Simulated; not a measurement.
Energy ranking of Mg₃As₂ structures

Level of theory: DFT PBE, scalar-relativistic, plane waves, PAW. All cells share a 420 eV cutoff and Γ-centred k meshes spaced at most about 0.3 Å⁻¹ (about 0.25 or finer for metals, 2π included). No spin polarisation.

The zero of energy is the elements' standard structures at the same level; no fitted shifts are applied.

Temperature and zero-point effects are left out. Larger cells and other orderings weren't all tried, so the list isn't exhaustive. Kohn–Sham gaps at this level usually fall short of measured ones. The zero gap of Pm-3m may come from the functional, which often closes small gaps. The reference form of As is held partly by dispersion forces, which this level lacks.

Invented guesses and database cells were relaxed alike, and ends that match in structure were merged. ΔE counts from the first row. Coordination counts As atoms around Mg (those within 1.25 times the shortest such distance or 1.15 times the sum of covalent radii; a slash parts the counts of unlike sites). The ends were matched against large subsets of the Crystallography Open Database and the Materials Project, so a missing match doesn't prove that a structure is unreported.

```json
{"#": "1", "reached from": "a Materials Project cell", "type and space group": "Ia-3 (No. 206)", "atoms": "40", "Å³/atom": "24.2", "coordination": "Mg 4", "ΔE (meV/atom)": "0", "gap on mesh (eV)": "1.42", "in databases": "Materials Project, matches COD"}
{"#": "2", "reached from": "a cell as deposited in COD", "type and space group": "anti-La2O3 (A sesquioxide), P-3m1 (No. 164)", "atoms": "5", "Å³/atom": "21.6", "coordination": "Mg 4/6", "ΔE (meV/atom)": "19", "gap on mesh (eV)": "0.86", "in databases": "COD"}
{"#": "3", "reached from": "a cell as deposited in COD", "type and space group": "Pn-3m (No. 224)", "atoms": "10", "Å³/atom": "24.0", "coordination": "Mg 4", "ΔE (meV/atom)": "166", "gap on mesh (eV)": "0.54", "in databases": "COD"}
{"#": "4", "reached from": "random cell", "type and space group": "Pm-3m (No. 221)", "atoms": "5", "Å³/atom": "23.8", "coordination": "Mg 2", "ΔE (meV/atom)": "472", "gap on mesh (eV)": "0.00", "in databases": "no match"}
```

The lowest: Space group Ia-3 (No. 206), cubic, a = 12.463 Å. Mg is surrounded by 4 As at 2.63–2.74 Å; As on a site of symmetry 2 is surrounded by 6 Mg at 2.63–2.74 Å; As on a site of symmetry -3 has 6 Mg at 2.68 Å. Its energy over the elements is −0.633 eV/atom. It is a structure that the Crystallography Open Database (COD) lists.

Space group Ia-3 (No. 206). a = 12.463 Å, b = 12.463 Å, c = 12.463 Å, α = 90.00°, β = 90.00°, γ = 90.00°
```
atom  site  symmetry       x       y       z
  Mg   48e         1  0.1448  0.8791  0.6141
  As   24d       2..  0.0000  0.2500  0.4781
  As    8b      .-3.  0.7500  0.2500  0.2500
```

The second: Space group P-3m1 (No. 164), trigonal, a = 4.296 Å, c = 6.765 Å. Around Mg on a site of symmetry -3m lie 6 As at 2.93 Å and 6 Mg at 3.47 Å; Mg on a site of symmetry 3m has 4 As at 2.63–2.78 Å, 3 Mg at 3.13 Å and 3 Mg at 3.47 Å; As has 7 Mg at 2.63–2.93 Å. Counting As atoms around Mg, the first has Mg 4 and the second has Mg 4/6. Cells relaxed within their symmetry can be saddle points.

```cif
data_structure
_symmetry_space_group_name_H-M 'P-3m1'
_symmetry_Int_Tables_number 164
_cell_length_a 4.2957
_cell_length_b 4.2957
_cell_length_c 6.7653
_cell_angle_alpha 90.000
_cell_angle_beta 90.000
_cell_angle_gamma 120.000
_cell_volume 108.11
loop_
_atom_site_label
_atom_site_type_symbol
_atom_site_symmetry_multiplicity
_atom_site_Wyckoff_symbol
_atom_site_fract_x
_atom_site_fract_y
_atom_site_fract_z
_atom_site_occupancy
Mg1 Mg 1 a 0.00000 0.00000 0.00000 1
Mg2 Mg 2 d 0.33333 0.66667 0.64139 1
As1 As 2 d 0.33333 0.66667 0.23073 1
```

Some candidate types were left out of the draw beforehand, so a known form may be missing.
